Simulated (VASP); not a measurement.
A calculation with VASP 6.6.1 of GeSe (ASE script, structure typed inline):

File run.py:

```python
from ase import Atoms
from ase.calculators.vasp import Vasp
from ase.dft.bandgap import bandgap

atoms = Atoms(
    ['Se', 'Ge'],
    cell=[[0.0, 2.8084536552, 2.8084536552], [2.8084536552, 0.0, 2.8084536552], [2.8084536552, 2.8084536552, 0.0]],
    scaled_positions=[[0.5, 0.5, 0.5], [0.0, 0.0, 0.0]],
    pbc=True,
)
calc = Vasp(
    directory='calc',
    xc='pbesol',
    pp='PBE',
    setups='minimal',
    prec='Accurate',
    encut=500,
    ediff=1e-06,
    ismear=0,
    sigma=0.02,
    lreal=False,
    lasph=True,
    nelm=60,
    algo='Normal',
    isif=2,
    lwave=False,
    lcharg=False,
    kpts=[8, 8, 8],
    gamma=True,
)
atoms.calc = calc

print('energy (eV):', atoms.get_potential_energy())
print('free energy (eV):', atoms.get_potential_energy(force_consistent=True))
print('forces (eV/A):')
print(atoms.get_forces())
print('stress (eV/A^3, Voigt):', atoms.get_stress())
print('Fermi level (eV):', calc.get_fermi_level())
gap, top, bottom = bandgap(calc)
print('band gap (eV):', gap, 'from (spin, k, band)', top, 'to', bottom)
```

Potentials or basis: VASP PAW PBE potentials, release 64 (Se, Ge).

Run with:

```bash
$ python run.py
```

Measurements of this composition are mostly on another form, of space group No. 62.

Q: Write the same calculation in another form: native input, structure from a POSCAR.

A: As run:

Contents of INCAR:

```
PREC = Accurate ; ENCUT = 500
EDIFF = 1E-6 ; ISMEAR = 0
SIGMA = 0.02 ; LREAL = False
LASPH = True ; NELM = 60
ALGO = Fast ; ISIF = 2
LWAVE = False ; LCHARG = False
GGA = PS ; NBANDS = 12
```

File KPOINTS:

```
Automatic mesh
0
Gamma
  8 8 8
```

File POSCAR:

```
GeSe
1.0
    0.0000000000      2.8084536552      2.8084536552
    2.8084536552      0.0000000000      2.8084536552
    2.8084536552      2.8084536552      0.0000000000
Se Ge
1 1
Direct
    0.5000000000      0.5000000000      0.5000000000
    0.0000000000      0.0000000000      0.0000000000
```

Potentials or basis: VASP PAW PBE potentials, release 64 (Se, Ge).

Command:

```sh
$ cat potpaw_PBE.64/Se/POTCAR potpaw_PBE.64/Ge/POTCAR > POTCAR
$ mpirun -np 1 vasp_std > vasp.out
```

Both were run:

|  | ASE script, structure typed inline | native input, structure from a POSCAR |
| --- | --- | --- |
| Pressure | -1.7 GPa | -1.7 GPa |
| Band gap on the k mesh | 0.21 eV, direct | 0.21 eV, direct |

Keys that steer only the numerical path or the files written may differ.

Caveat: the PAW data sets were made with another functional, which shifts forces and pressure a little.

Cost: two timed runs behind this (PBEsol single point; inputs of 2 atoms) took 27 s of wall time each, on one MPI rank of AMD EPYC 7571. The hosts were shared, so the times are rough.
